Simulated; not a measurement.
**AlRu under changes of volume**

One of the cells (13.387 Å³/atom); the others are scaled copies at fixed shape and fractional positions:

```
CELL_PARAMETERS angstrom
2.99160 0.00000 0.00000
0.00000 2.99160 0.00000
0.00000 0.00000 2.99160
ATOMIC_POSITIONS crystal
Ru 0.50000 0.50000 0.50000
Al 0.00000 0.00000 0.00000
```

* Program: an electronic-structure code
* Functional: r2SCAN
* Potentials or basis: all-electron LAPW, scalar-relativistic
* Cutoff: 241 eV (chosen from the basis error)
* Basis error allowed: 0.001 eV/atom
* k mesh: 9 × 9 × 9
* Occupations: fermi-dirac, width 0.05 eV
* Spin: no spin polarisation

```tsv
volume (Å³/atom)	energy over the lowest point (meV/atom)	pressure (GPa)
12.584	?	?
12.851	8.62	7.6
13.119	0.36	2.6
13.387	0.00	-1.9
13.655	6.75	-5.9
13.922	19.87	-9.6
14.190	38.71	-12.8
```

Problem. What does the run at 12.584 Å³/atom give?

Solution. Energy over the lowest point 25.74 meV/atom; pressure 13.1 GPa.

Worked out: A Birch-Murnaghan fit of order 3 (a polynomial in V^(-2/3)) to the other rows has its minimum at 13.26 Å³/atom with B0 = V·E''(V) = 221 GPa and B' = 4.3. It gives 25.65 meV/atom at 12.584 Å³/atom, against the run's 25.74, and -dE/dV = 13.0 GPa, against 13.1.

Energies are extrapolated to zero smearing.

Cost: 7 timed runs behind this (r2SCAN single point; inputs of 2 atoms) needed 19 to 21 s of wall time each (median 19 s), on one thread of Intel Xeon at 2.5 GHz (Skylake/Cascade Lake). Launch command: `dft run input.yaml --threads 1 --pin off --max-ram 3072MiB --backend cpu --events-out ev --progress --plain --runs-dir out`. The hosts were shared, and the program was a development build.
